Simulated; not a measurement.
The system is SiO2 (Cristobalite).

```
Si O
1.0
     4.98200    0.00000    0.00000
     0.00000    4.98200    0.00000
     0.00000    0.00000    6.96300
Si O
4 8
Direct
  0.79897 0.20103 0.75000
  0.70103 0.70103 0.50000
  0.20103 0.79897 0.25000
  0.29897 0.29897 0.00000
  0.10347 0.23989 0.82187
  0.26011 0.60347 0.07187
  0.89653 0.76011 0.32187
  0.73989 0.39653 0.57187
  0.60347 0.26011 0.92813
  0.76011 0.89653 0.67813
  0.39653 0.73989 0.42813
  0.23989 0.10347 0.17813
```

Base run:

```yaml
Program: an electronic-structure code
Functional: r2SCAN
Potentials_or_basis: built-in PAW
Cutoff: 500 eV
Density_cutoff: 2000 eV
k_mesh: 6 × 6 × 4
Occupations: fixed
Spin: no spin polarisation
```

Its results: band gap on the k mesh 6.37 eV, direct; pressure 1.7 GPa; largest force 0.183 eV/Å.

**Question.** After a change of settings the same cell gave: band gap on the k mesh 5.52 eV, direct; pressure 0.0 GPa; largest force 0.152 eV/Å. Which change was it?
A. functional from r2SCAN to PBE; cutoff from 500 eV to 420 eV; density cutoff from 2000 eV to 1680 eV; occupations from fixed to gaussian, width 0.011 eV; potential files from those of the base run to others of the same set
B. functional from r2SCAN to RPBE; cutoff from 500 eV to 420 eV; density cutoff from 2000 eV to 1680 eV; occupations from fixed to fermi-dirac, width 0.05 eV; potential files from those of the base run to others of the same set
C. functional from r2SCAN to LDA; cutoff from 500 eV to 420 eV; density cutoff from 2000 eV to 1680 eV; level from r2scan to lda
D. functional from r2SCAN to PBE; occupations from fixed to fermi-dirac, width 0.05 eV; potential files from those of the base run to others of the same set

**Answer.** C.

Caveats: the cell was measured hot, at 340 K; the PAW data sets come from PBE, with cores solved anew for the run's functional, which leaves a small shift of forces and pressure.

Not every run made on this cell is shown here.

Run times: 8 timed runs behind this (inputs of 12 atoms) needed 4.7 to 27 s of wall time each (median 22 s), on 2 to 4 threads of various AMD EPYC and Arm Neoverse processors, plus one NVIDIA H100 GPU for 3 of the runs. For example: PBE single point (2 runs), 4.7 to 5.3 s each on 4 threads; RPBE band structure, 22 s on 4 threads; LDA band structure, 22 s on one NVIDIA H100 GPU, with 2 threads; r2SCAN band structure, 25 s on one NVIDIA H100 GPU, with 2 threads. The times give a sense of scale, and aren't a controlled comparison. The hosts were shared, and the program was a development build.
